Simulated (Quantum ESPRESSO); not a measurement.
## CaF2 under changes of volume

One of the cells (14.167 Å³/atom); the others are scaled copies at fixed shape and fractional positions:

```
Ca F
1.0
     3.74957    0.00000    0.00000
     0.00000    3.74957    0.00000
     0.00000    0.00000    3.02289
Ca F
1 2
Cartesian
  0.0000 0.0000 1.5114
  1.8748 0.0000 0.0000
  0.0000 1.8748 0.0000
```

The cell comes from a database or a generator and needn't be the stable form of this composition.

- Program: Quantum ESPRESSO 7.5
- Functional: r2SCAN
- Potentials or basis: SG15 PBE 1.2
- Cutoff: 1197 eV
- Density cutoff: 4789 eV
- k mesh: 5 × 5 × 6
- Occupations: fermi-dirac, width 0.05 eV
- Spin: no spin polarisation

```tsv
volume (Å³/atom)	energy over the lowest point (meV/atom)	pressure (GPa)	gap on the mesh (eV)
13.317	0.96	1.5	6.04
13.600	0.00	-0.4	6.03
13.883	2.18	-2.1	6.03
14.167	?	?	?
14.450	14.62	-4.9	6.02
14.733	24.29	-6.1	6.01
15.017	35.94	-7.1	6.00
```

What does the run at 14.167 Å³/atom give?

Energy over the lowest point 7.16 meV/atom; pressure -3.6 GPa; gap on the mesh 6.02 eV.

Worked out: A Birch-Murnaghan fit of order 3 (a polynomial in V^(-2/3)) to the other rows has its minimum at 13.54 Å³/atom with B0 = V·E''(V) = 87 GPa and B' = 4.7 at fixed shape and positions, which overstates the stiffness. It gives 7.17 meV/atom at 14.167 Å³/atom, against the run's 7.16, and -dE/dV = -3.5 GPa, against -3.6. A straight line through the other rows of the gap, of slope -0.303 eV per unit of ln V, gives 6.02 eV, against the run's 6.02.

Energies are extrapolated to zero smearing.

Caveats: the potentials were made for another functional, which shifts forces and pressure; an odd mesh through Γ misses points on the zone boundary, where band edges often lie.

Time and hardware: 7 timed runs behind this (r2SCAN single point; inputs of 3 atoms) took 2.2 to 2.3 min of wall time each (median 2.2 min), on 2 MPI ranks of Intel Xeon Platinum 8259CL (Skylake/Cascade Lake). Launch command: `OMP_NUM_THREADS=1 mpirun -n 2 pw.x -nk 2 -in pw.in > pw.out`. The hosts were shared with other jobs.
